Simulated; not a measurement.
## PdPt: the effect of functional

PdPt:

```xyz
2
Lattice="1.3926 0.8040 4.5906 -1.3926 0.8040 4.5906 0.0000 -1.6080 4.5906" Properties=species:S:1:pos:R:3 pbc="T T T"
Pt    0.0000    0.0000    6.8859
Pd    0.0000    0.0000    0.0000
```

The cell comes from a database or a generator and needn't be the stable form of this composition.

The cell isn't the ideal one: volume scaled by 1.02.

Alike in all runs:

```yaml
Program: an electronic-structure code
Task: single point
Potentials_or_basis: all-electron LAPW, scalar-relativistic
Basis_error_allowed: 0.001 eV/atom
k_mesh: 11 × 11 × 11
Occupations: fermi-dirac, width 0.05 eV
Spin: no spin polarisation
```

Q: One run gave: pressure -15.1 GPa. Which functional did it use?
A. LDA
B. r2SCAN
C. PBEsol

A: A.

| functional | cutoff | pressure (GPa) |
| --- | --- | --- |
| LDA | 267 eV (chosen from the basis error) | -15.1 |
| PBEsol | 267 eV (chosen from the basis error) | -9.9 |
| r2SCAN | 268 eV (chosen from the basis error) | -5.0 |

Wall time of the runs with 2 atoms in the input: LDA single point, 86 s; PBEsol single point, 1.7 min; r2SCAN single point, 2.1 min. They ran on one thread of Intel Xeon at 2.7 GHz. The times give a sense of scale, and aren't a controlled comparison. The hosts were shared, so the times are rough. The program was a development build.
